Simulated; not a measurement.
**Band structure of ScTe**

```yaml
crystal:
  lattice:
    - [4.16335, 0.00000, 0.00000]
    - [-2.08168, 3.60557, 0.00000]
    - [0.00000, 0.00000, 6.88288]
  atoms:
    - { symbol: Sc, position: [0.00000, 0.00000, 0.00000] }
    - { symbol: Sc, position: [0.00000, 0.00000, 0.50000] }
    - { symbol: Te, position: [0.33333, 0.66667, 0.25000] }
    - { symbol: Te, position: [0.66667, 0.33333, 0.75000] }
```

Atom numbers follow the list: Sc1, Sc2, Te3, Te4.

Structure from Materials Project entry mp-10026 (possibly hypothetical), not relaxed further.

Spin–orbit coupling is left out, though it moves levels of the heavy atoms by tenths of an eV or more.

The calculation used DFT, r2SCAN, all-electron LAPW, scalar-relativistic.

The runs use a Γ-centred 10×10×6 k mesh, Fermi–Dirac smearing of 0.03 eV, basis error target 1 meV/atom, no spin polarisation.

Points in fractions of the reciprocal vectors of this cell: Γ (0, 0, 0), M (0.5, 0, 0), K (0.333, 0.333, 0), A (0, 0, 0.5), L (0.5, 0, 0.5), H (0.333, 0.333, 0.5). The path joins them by straight lines in the order Γ–M–K–Γ–A–L–H–A–L; legs that retrace an earlier one aren't tabulated. Energies are in eV from the Fermi level.

(1) Is there a gap?

(2) List the levels between -5 and 1.5 eV at the symmetry points.

Answers

(1) none: bands cross the Fermi level, a metal.

(2) 
Γ: -3.86 (×2), -2.10, -1.96 (×2), -1.13, 0.03 (×2), 0.08 (×2)
M: -4.68, -4.52, -3.88, -3.54, -1.35, 0.48, 1.11, 1.23, 1.24
K: -4.47 (×2), -4.25, 0.24, 0.80 (×2), 1.04 (×2), 1.11
A: -4.91 (×2), -3.18 (×4), 0.37 (×2), 0.53 (×4)
L: -4.00 (×2), -3.71 (×2), -0.41 (×2), 1.36 (×2)
H: -3.92 (×2), 0.30 (×2), 0.85 (×2)

The run behind this (4 atoms in its input) took 62 s on one thread (processor not recorded). The program was a development build.
